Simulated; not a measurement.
# BAs (F-43m): settings compared, part 2 of 2

The steps go on from the part before.

**4. Topological invariants, PBE+D3(BJ)-ATM, spin-orbit coupling, no magnetisation**

Input file input.yaml:

```yaml
crystal:
  lattice:
    - [0.0, 2.3885, 2.3885]
    - [2.3885, 0.0, 2.3885]
    - [2.3885, 2.3885, 0.0]
  atoms:
    - { symbol: As, position_ang: [3.58275, 3.58275, 3.58275] }
    - { symbol: B, position_ang: [0.0, 0.0, 0.0] }
hamiltonian:
  xc: pbe
  pseudopotentials: { kind: paw_fr }
  dispersion: d3bjatm
magnetization:
  noncollinear: true
  spin_orbit: true
kpoints:
  mp_grid: { grid: [10, 10, 10] }
  band_path:
    path:
      - [[0.0, 0.0, 0.0], [0.5, 0.0, 0.5], [0.5, 0.25, 0.75], [0.375, 0.375, 0.75], [0.0, 0.0, 0.0], [0.5, 0.5, 0.5], [0.625, 0.25, 0.625], [0.5, 0.25, 0.75], [0.5, 0.5, 0.5], [0.375, 0.375, 0.75]]
      - [[0.625, 0.25, 0.625], [0.5, 0.0, 0.5]]
    npoints: 14
scf:
  occupations: { method: fixed }
  n_extra_bands: 6
output:
  forces: true
  stress: true
  fatbands: false
  topological_invariants: true
```

Potentials or basis: built-in PAW.

Started as:

```
$ dft run input.yaml --threads 1 --pin off --max-ram 2560MiB --backend cpu --events-out ev --progress --plain --runs-dir out
```

Output:

```text
Warning: RAYON_NUM_THREADS=1 ignored (pool sized by the plan → 1); use --threads N
scf.n_extra_bands = 6 over 18 filled bands (N_el = 18.0): the run solves 24 bands
Engine: dft, aarch64-unknown-linux-gnu
Pseudopotentials: kind: paw_fr
Pseudopotential: As, paw_fr, valence charge 15, recommended cutoff 420 eV (normal), As.paw#standard-fr
Pseudopotential: B, paw_fr, valence charge 3, recommended cutoff 420 eV (normal), B.paw#standard-fr
Functional definition: PBE
  parameter kappa = 0.804
  parameter beta = 0.06672455060314922
  exchange = pbe_x(kappa = kappa, mu = beta*pi^2/3)
  correlation = pbe_c(beta = beta)
non-collinear run that drives no moment, with spin-orbit: no starting moment large enough to seed its density (crystal.atoms[].spin), no starting occupations that ask for one, no magnetisation constraint and no magnetic field, so the semilocal B_xc is pinned to zero
Crystal: 2 atoms, lattice volume = 27.252 Å³
Basis set: ecut = 420 eV, 531 PW (Γ), exchange–correlation on 48×48×48 points (8 copies of the dense FFT grid, shifted against one another)
Bands: 24, of which v1, the nominal top of the filled ones, is band 18 counted from 1 (17 counted from 0)
Symmetry: 24 space group operations + 24 with time reversal
Magnetic group: BNS 216.75 (UNI 1577), of the structure as read, at distance tolerance 3.0e-5 Å
k-points: 47 of 1000 (time reversal used)
Projection manifold: j_resolved (fully-relativistic pseudo-atomic orbitals)
Non-local potential: As, projectors of the file, l = 0: 2, l = 1: 4, l = 2: 6, l = 3: 2
Non-local potential: B, projectors of the file, l = 0: 2, l = 1: 4, l = 2: 2
PAW form: soft (Blöchl's): semilocal exchange-correlation on the pseudo side does not see the compensation charge
PAW one-centre angular grid: As, 590 points (default); XC on 64 Gauss nodes
PAW one-centre angular grid: B, 110 points (default); XC on 64 Gauss nodes
Initial density: superposition of atomic densities (chi_scale 0.1, normalization cell, long waves kept (reshape's long-wave potential 0.00 eV rms))
Initial wavefunctions: pseudopotential atomic-orbital guess
Functional: x = pbe(κ = 0.804, μ = 0.2195149727645171), c = pbe(β = 0.06672455060314922)
SCF iter   1: F=—  HF=-5013.486341 eV  |F-HF|=—  |Δ(HF+E_count)|=         —  Δρ=7.83e-2  dr2=2.10e0  dr2_m=0.00e0 (ungated)  ethr=3.10e-3  |M|=0.00e0 ∫|m|=0.00e0 μB  |m|>n=0.0e0 m-floor=0.0e0 τ_xc=0.0e0  β_m=0.30  ⟨swp⟩=4.6  Hψ=4959  notcnv=0  defer=94
preconditioner: auto → none  [insulator: Δε(μ)=1.699 eV  Ē_g=11.596 eV  n_scr=8 (ndim 8)  ℏωp=20.1 eV  f_vac=0.000  ε∞_Penn≈4.0]
SCF iter   2: F=—  HF=-5012.933146 eV  |F-HF|=—  |Δ(HF+E_count)|=   5.53e-1  Δρ=3.70e-2  dr2=3.65e-1  dr2_m=0.00e0 (ungated)  ethr=3.10e-3  |M|=0.00e0 ∫|m|=0.00e0 μB  |m|>n=0.0e0 m-floor=0.0e0 τ_xc=0.0e0  β_m=0.39  ⟨swp⟩=2.2  Hψ=1976  notcnv=0  defer=92
SCF iter   3: F=—  HF=-5012.847120 eV  |F-HF|=—  |Δ(HF+E_count)|=   8.60e-2  Δρ=1.37e-2  dr2=3.49e-2  dr2_m=0.00e0 (ungated)  ethr=2.03e-3  |M|=0.00e0 ∫|m|=0.00e0 μB  |m|>n=0.0e0 m-floor=0.0e0 τ_xc=0.0e0  β_m=0.54  ⟨swp⟩=2.1  Hψ=1506  notcnv=0  defer=92
SCF iter   4: F=—  HF=-5012.844986 eV  |F-HF|=—  |Δ(HF+E_count)|=   2.13e-3  Δρ=2.00e-3  dr2=6.11e-4  dr2_m=0.00e0 (ungated)  ethr=1.94e-4  |M|=0.00e0 ∫|m|=0.00e0 μB  |m|>n=0.0e0 m-floor=0.0e0 τ_xc=0.0e0  β_m=0.56  ⟨swp⟩=3.0  Hψ=1582  notcnv=0  defer=92
SCF iter   5: F=—  HF=-5012.845115 eV  |F-HF|=—  |Δ(HF+E_count)|=   1.29e-4  Δρ=4.59e-4  dr2=2.56e-5  dr2_m=0.00e0 (ungated)  ethr=3.39e-6  |M|=0.00e0 ∫|m|=0.00e0 μB  |m|>n=0.0e0 m-floor=0.0e0 τ_xc=0.0e0  β_m=0.69  ⟨swp⟩=2.4  Hψ=1665  notcnv=0  defer=92
SCF iter   6: F=—  HF=-5012.845133 eV  |F-HF|=—  |Δ(HF+E_count)|=   1.76e-5  Δρ=4.95e-5  dr2=4.39e-7  dr2_m=0.00e0 (ungated)  ethr=1.42e-7  |M|=0.00e0 ∫|m|=0.00e0 μB  |m|>n=0.0e0 m-floor=0.0e0 τ_xc=0.0e0  β_m=0.85  ⟨swp⟩=2.0  Hψ=1464  notcnv=0  defer=92
SCF iter   7: F=-5012.845133 eV  HF=-5012.845133 eV  |F-HF|=3.02e-9  |Δ(HF+E_count)|=   1.53e-7  Δρ=4.73e-6  dr2=3.70e-9  dr2_m=0.00e0 (ungated)  ethr=5.56e-10  |M|=0.00e0 ∫|m|=0.00e0 μB  |m|>n=0.0e0 m-floor=0.0e0 τ_xc=0.0e0  ⟨swp⟩=9.5  Hψ=5900  notcnv=0
Converged-ψ floor refinement (derivative, response, wavefunction or occupation consumer): ⟨swp⟩=3.0  Hψ=7444  notcnv=0
SCF 1 converged in 7 iterations: F = -5012.845133 eV  dr2 = 3.70e-9
NSCF: frozen V_eff on 142 k-points
NSCF: frozen V_eff on 110 k-points
SCF converged after 7 iterations
Magnetization: |M| = 0.0000 μB,  M = (+0.0000, +0.0000, +0.0000) μB
Absolute magnetization: 0.0000 μB (∫|m|)
  site 0: m = (+0.0000, +0.0000, +0.0000) μB, |m| = 0.0000 μB  (R = 0.85 Å)
  site 1: m = (+0.0000, +0.0000, +0.0000) μB, |m| = 0.0000 μB  (R = 0.85 Å)
Free energy (F): -5012.845133 eV
Harris-Foulkes:  -5012.845133 eV  (|F-HF|=3.02e-9)
Internal energy: -5012.845133 eV  (E = F + TS)
E sigma→0 (E₀):  -5012.845133 eV
Fermi energy:    11.190132 eV
--- Per-component energies (eV) ---
  E_band       = -210.221415
  E_kinetic    = 152.104055
  E_local      = -1694.032003  (includes V_loc(G=0)·N_el)
  E_nonlocal   = -657.475947
  E_hartree    = 940.104171
  E_xc         = -111.437482
  E_vxc        = -117.665379  (∫ρ·V_xc dr)
  E_paw        = -1915.714275  (= ΣΔE_a)
  E_vpaw       = 226.639399  (= ΣTr[D̂ρ^β])
  E_aug_tail   = 0.000007  (compensation charges beyond the density's cutoff)
  E_ewald      = -1725.774997
  E_disp       = -0.618661  (pairwise vdW)
  E_smearing   = -0.000000  (= −TS)
  E_closure    = 0.000000  (closes the sum)
  Σ components = -5012.845133   (vs F -5012.845133, Δ=0.00e0)
--- Forces (eV/Å), atoms counted from 1 ---
  atom   1  As    -0.00000000     0.00000000     0.00000000
  atom   2  B     -0.00000000    -0.00000000    -0.00000000
  max |Σ_I F_I| component: 5.92e-16 eV/Å
--- Stress (GPa, compression-positive) ---
       -0.640642      -0.000000      -0.000000
        0.000000      -0.640642       0.000000
       -0.000000       0.000000      -0.640642
  P = ⅓ Tr σ = -0.6406 GPa (-6.406 kbar)
--- Band table (eV; the first three rows and the last of 47) ---
  k-point 0: bands = ["-25.1042", "-25.1042", "-25.1042", "-25.1042", "-24.3875", "-24.3875", "-24.3736", "-24.3736", "-24.3736", "-24.3736", "-4.2766", "-4.2766", "10.9818", "10.9818", "11.1901", "11.1901", "11.1901", "11.1901", "14.2656", "14.2656", "14.4793", "14.4793", "14.4793", "14.4793"]
  k-point 1: bands = ["-25.1043", "-25.1038", "-25.1035", "-25.1035", "-24.3869", "-24.3869", "-24.3737", "-24.3737", "-24.3732", "-24.3727", "-4.1123", "-4.1123", "9.7191", "9.7191", "10.7592", "10.7592", "10.8893", "10.8908", "14.5249", "14.5249", "14.7581", "14.7581", "14.8745", "14.8764"]
  k-point 2: bands = ["-25.1040", "-25.1032", "-25.1020", "-25.1020", "-24.3853", "-24.3853", "-24.3741", "-24.3741", "-24.3716", "-24.3707", "-3.6279", "-3.6279", "7.3635", "7.3635", "10.1790", "10.1790", "10.3168", "10.3188", "14.3320", "14.3320", "15.4551", "15.4551", "15.5872", "15.5912"]
  k-point 46: bands = ["-25.1010", "-25.0996", "-25.0985", "-25.0969", "-24.3814", "-24.3782", "-24.3710", "-24.3694", "-24.3693", "-24.3676", "0.0491", "0.0494", "2.9791", "3.0479", "5.6960", "5.8287", "6.0275", "6.0451", "15.6420", "15.6778", "15.9926", "15.9939", "18.8667", "19.0132"]
--- Topological invariants of the lowest 18 bands, as many as the electrons (of this functional, at the state reached) ---
  Z2 = 0;(000)
  bands 18 and 19 are separated throughout the zone, as estimated from the states at the SCF's k-points
  smallest direct gap kept (no minimum is searched for): 3.0755 eV, known to 3.8e-4 eV, at k = (0.0000, 0.0000, 0.0000) in reciprocal vectors
  plane       ν
  k1 = 0      0
  k1 = 1/2    0
  k2 = 0      0
  k2 = 1/2    0
  k3 = 0      0
  k3 = 1/2    0
```

Wall time 80 s (1 thread of Arm Neoverse V2, shared host); peak memory 0.4 GiB.

Results:

```yaml
Free_energy: -5012.8451 eV
Pressure: -0.6 GPa
Band_gap_on_the_k_mesh: 1.12 eV, indirect (least direct gap 3.08 eV)
Band_gap_along_the_path: 1.12 eV, indirect (least direct gap 3.08 eV)
```

Levels at the corners of the path, in eV from the valence-band top:
| point | band 14 | band 15 | band 16 | band 17 | band 18 | band 19 | band 20 | band 21 | band 22 | band 23 |
| --- | --- | --- | --- | --- | --- | --- | --- | --- | --- | --- |
| Γ | -0.21 | 0.00 | 0.00 | 0.00 | 0.00 | 3.08 | 3.08 | 3.29 | 3.29 | 3.29 |
| X | -8.59 | -4.21 | -4.21 | -4.08 | -4.08 | 1.37 | 1.37 | 1.38 | 1.38 | 11.25 |
| W | -8.08 | -5.63 | -5.48 | -5.25 | -5.24 | 5.20 | 5.20 | 5.88 | 5.88 | 6.70 |
| K | -8.17 | -6.06 | -5.96 | -3.55 | -3.55 | 1.98 | 1.99 | 5.47 | 5.51 | 9.15 |
| Γ | -0.21 | 0.00 | 0.00 | 0.00 | 0.00 | 3.08 | 3.08 | 3.29 | 3.29 | 3.29 |
| L | -8.84 | -1.96 | -1.96 | -1.81 | -1.81 | 2.63 | 2.63 | 4.69 | 4.69 | 4.77 |
| U | -8.17 | -6.06 | -5.96 | -3.55 | -3.55 | 1.98 | 1.99 | 5.47 | 5.51 | 9.15 |
| W | -8.08 | -5.63 | -5.48 | -5.25 | -5.24 | 5.20 | 5.20 | 5.88 | 5.88 | 6.70 |
| L | -8.84 | -1.96 | -1.96 | -1.81 | -1.81 | 2.63 | 2.63 | 4.69 | 4.69 | 4.77 |
| K | -8.17 | -6.06 | -5.96 | -3.55 | -3.55 | 1.98 | 1.99 | 5.47 | 5.51 | 9.15 |
| U | -8.17 | -6.06 | -5.96 | -3.55 | -3.55 | 1.98 | 1.99 | 5.47 | 5.51 | 9.15 |
| X | -8.59 | -4.21 | -4.21 | -4.08 | -4.08 | 1.37 | 1.37 | 1.38 | 1.38 | 11.25 |

**5. Electric field gradients, r2SCAN+D4, spin-orbit coupling, no magnetisation (atoms moved at random, drawn with an rms of 0.02 Å)**

Input file input.yaml:

```yaml
crystal:
  lattice:
    - [0.0, 2.3885, 2.3885]
    - [2.3885, 0.0, 2.3885]
    - [2.3885, 2.3885, 0.0]
  atoms:
    - { symbol: As, position: [0.748062, 0.753377, 0.751491] }
    - { symbol: B, position: [-0.004734, 0.006054, -0.000484] }
hamiltonian:
  xc: r2scan
  pseudopotentials: { kind: paw_fr }
  dispersion: d4
magnetization:
  noncollinear: true
  spin_orbit: true
kpoints:
  mp_grid: { grid: [7, 7, 7] }
scf:
  occupations: { method: gaussian, width: 0.05 }
output:
  forces: true
  stress: true
  eigenvalues: true
  efg: {}
```

Potentials or basis: built-in PAW.

Started as:

```
$ dft run input.yaml --threads 1 --pin off --max-ram 2560MiB --backend cpu --events-out ev --progress --plain --runs-dir out
```

Output:

```text
Warning: RAYON_NUM_THREADS=1 ignored (pool sized by the plan → 1); use --threads N
[... 2 set-up lines as earlier in the session ...]
Pseudopotential: As, paw_fr, valence charge 15, recommended cutoff 500 eV (meta_gga), As.paw#standard-fr
Pseudopotential: B, paw_fr, valence charge 3, recommended cutoff 500 eV (meta_gga), B.paw#standard-fr
Functional definition: r2SCAN
  parameter k0 = 0.174
  parameter k1 = 0.065
  parameter a1 = 4.9479
  exchange = r2scan_x(k0 = k0, k1 = k1, a1 = a1)
  correlation = r2scan_c
non-collinear run that drives no moment, with spin-orbit: no starting moment large enough to seed its density (crystal.atoms[].spin), no starting occupations that ask for one, no magnetisation constraint and no magnetic field, so the semilocal B_xc is pinned to zero
Crystal: 2 atoms, lattice volume = 27.252 Å³
Basis set: ecut = 500 eV, 701 PW (Γ), exchange–correlation on 100×100×100 points (64 copies of the dense FFT grid, shifted against one another)
Bands: 26, of which v1, the nominal top of the filled ones, is band 18 counted from 1 (17 counted from 0)
Symmetry: 1 space group operations + 1 with time reversal
Magnetic group: BNS 1.2 (UNI 2), of the structure as read, at distance tolerance 3.0e-5 Å
[... 39 lines left out ...]
  E_vxc        = -125.654384  (∫ρ·V_xc dr)
  E_paw        = -1926.442363  (= ΣΔE_a)
  E_vpaw       = 214.605367  (= ΣTr[D̂ρ^β])
  E_aug_tail   = -0.000007  (compensation charges beyond the density's cutoff)
  E_vtau       = 6.250829  (kinetic-family band-sum trace: ∫τ·v_τ [+ j·A + Jᵃ·Aᵃ] dr)
  E_ewald      = -1725.768389
  E_disp       = -0.273939  (pairwise vdW)
  E_core_change = -1.459618  (= ΣΔE_core)
  E_smearing   = -0.000000  (= −TS)
  E_closure    = -0.000000  (closes the sum)
  Σ components = -5018.598070   (vs F -5018.598070, Δ=0.00e0)
--- Forces (eV/Å), atoms counted from 1 ---
  atom   1  As     0.02844100    -0.19425884    -0.00395047
  atom   2  B     -0.02844252     0.19425966     0.00394522
  max |Σ_I F_I| component: 5.24e-6 eV/Å
--- Stress (GPa, compression-positive) ---
       -0.935745       0.008119       0.446514
        0.008119      -0.946702      -0.065215
        0.446514      -0.065215      -0.935511
  P = ⅓ Tr σ = -0.9393 GPa (-9.393 kbar)
--- PAW observables at the nuclei: V_zz in 10²¹ V/m², potentials from the cell's mean, atoms counted from 1 ---
  atom   1  As V_zz =    -0.262536   η = 0.9852   by run symmetry: allowed
            electrostatic potential = -4517.421411 V   contact ρ = none
  atom   2  B  V_zz =    -0.021179   η = 0.9889   by run symmetry: allowed
            electrostatic potential = -326.348575 V   contact ρ = none
--- Band table (eV; the first three rows and the last of 172) ---
  k-point 0: bands = ["-25.9979", "-25.9979", "-25.9979", "-25.9979", "-25.2817", "-25.2817", "-25.2637", "-25.2637", "-25.2635", "-25.2635", "-5.1236", "-5.1236", "10.8711", "10.8711", "11.0691", "11.0691", "11.1659", "11.1659", "14.3343", "14.3343", "14.5191", "14.5191", "14.5931", "14.5931", "16.1603", "16.1603"]
  k-point 1: bands = ["-25.9979", "-25.9971", "-25.9965", "-25.9965", "-25.2803", "-25.2803", "-25.2639", "-25.2639", "-25.2626", "-25.2617", "-4.7728", "-4.7727", "8.5409", "8.5442", "10.3569", "10.3593", "10.5313", "10.5344", "14.6459", "14.6554", "15.1691", "15.1782", "15.3288", "15.3327", "17.7856", "17.7868"]
  k-point 2: bands = ["-25.9973", "-25.9963", "-25.9935", "-25.9935", "-25.2773", "-25.2773", "-25.2644", "-25.2644", "-25.2593", "-25.2583", "-3.7646", "-3.7645", "5.0159", "5.0169", "9.5336", "9.5344", "9.7065", "9.7086", "14.2834", "14.2850", "15.9869", "15.9870", "16.1523", "16.1561", "20.0315", "20.0321"]
  k-point 171: bands = ["-25.9956", "-25.9954", "-25.9916", "-25.9901", "-25.2750", "-25.2734", "-25.2638", "-25.2637", "-25.2564", "-25.2561", "-1.8704", "-1.8682", "2.1160", "2.1296", "7.2749", "7.3202", "8.6769", "8.6808", "14.6349", "14.6406", "16.5771", "16.5930", "17.0880", "17.0967", "20.9845", "21.0448"]
```

Wall time 49 s (1 thread of Arm Neoverse V2, shared host); peak memory 0.67 GiB.

Results:

```yaml
Free_energy: -5018.5981 eV
Pressure: -0.9 GPa
Largest_force: 0.196 eV/Å
Band_gap_on_the_k_mesh: 1.27 eV, indirect (least direct gap 3.17 eV)
```

Forces on the atoms (eV/Å):
```
As   0.028 -0.194 -0.004
B   -0.028  0.194  0.004
```

Levels at points of the mesh, in eV from the valence-band top:
```
           k point  band 16  band 17  band 18  band 19  band 20  band 21
(0.00, 0.00, 0.00)    -0.10     0.00     0.00     3.17     3.17     3.35
```

Caveat: odd divisions of the mesh miss points on the zone boundary, where band edges often lie, so the gap on the mesh can be too wide; the PAW data sets come from PBE, with cores solved anew for the run's functional, which leaves a small shift of forces and pressure.

**6. Electron localisation function, PBE-EpsX**

Input file input.yaml:

```yaml
crystal:
  lattice: { a: 4.777, b: 4.777, c: 4.777, alpha: 90.0, beta: 90.0, gamma: 90.0 }
  space_group: 216
  reduce_to_primitive: true
  atoms:
    - { symbol: As, wyckoff: "4c", position: [0.25, 0.25, 0.25] }
    - { symbol: B, wyckoff: "4a", position: [0.0, 0.0, 0.0] }
hamiltonian:
  xc:
    exchange: pbe
    correlation: pbe
    exx: { coeff: inverse_dielectric }
  pseudopotentials: { kind: paw, source: jth }
kpoints:
  mp_grid: { grid: [6, 6, 6] }
scf:
  occupations: { method: fixed }
output:
  forces: true
  stress: true
  eigenvalues: true
  write_density: true
  write_potential: true
  elf: true
  volumetric_format: npy
```

Potentials or basis: JTH PAW.

Started as:

```
$ dft run input.yaml --threads 1 --pin off --max-ram 2560MiB --backend cpu --events-out ev --progress --plain --runs-dir out
```

Wall time 1.8 min (1 thread of Arm Neoverse V2, shared host); peak memory 2 GiB.

Results (log left out):

| Quantity | Value |
| --- | --- |
| Free energy | -5010.6478 eV |
| Pressure | 1.4 GPa |
| Band gap on the k mesh | 1.81 eV, indirect (least direct gap 3.88 eV) |
| Share of exact exchange | 0.102 |

Levels at points of the mesh, in eV from the valence-band top:
| k point | band 7 | band 8 | band 9 | band 10 | band 11 | band 12 |
| --- | --- | --- | --- | --- | --- | --- |
| (0.00, 0.00, 0.00) | 0.00 | 0.00 | 0.00 | 3.88 | 3.88 | 3.88 |
| (0.00, 0.00, -0.50) | -9.21 | -1.91 | -1.91 | 3.31 | 5.44 | 5.44 |
| (0.00, -0.50, -0.50) | -8.97 | -4.27 | -4.27 | 1.97 | 2.00 | 12.34 |

Caveat: the thresholds are loose for stress.

**7. Summary**

```tsv
task	level	potentials or basis	spin	cell	k mesh	cutoff (eV)	smearing	q mesh	points for each segment of the path	gap on the mesh (eV)	pressure (GPa)
phonons	LDA	built-in PAW	collinear, program default start	volume scaled by 1.04	8 × 8 × 8	420	gaussian 0.01 eV	2 × 2 × 2	8	1.17	-
topological invariants	PBE+D3(BJ)-ATM	built-in PAW	SOC, no magnetisation	as given	10 × 10 × 10	420	fixed	-	14	1.12	-0.6
electric field gradients	r2SCAN+D4	built-in PAW	SOC, no magnetisation	atoms moved at random, drawn with an rms of 0.02 Å	7 × 7 × 7	500	gaussian 0.05 eV	-	-	1.27	-0.9
electron localisation function	PBE-EpsX	JTH PAW	off	as given	6 × 6 × 6	1350	fixed	-	-	1.81	1.4
```

Caveats: the PAW data sets come from PBE, with cores solved anew for the run's functional, which leaves a small shift of forces and pressure (some runs); odd divisions of the mesh miss points on the zone boundary, where band edges often lie, so the gap on the mesh can be too wide (some runs); the thresholds are loose for stress (some runs).

Absolute energies hang on the potentials; compare differences alone.
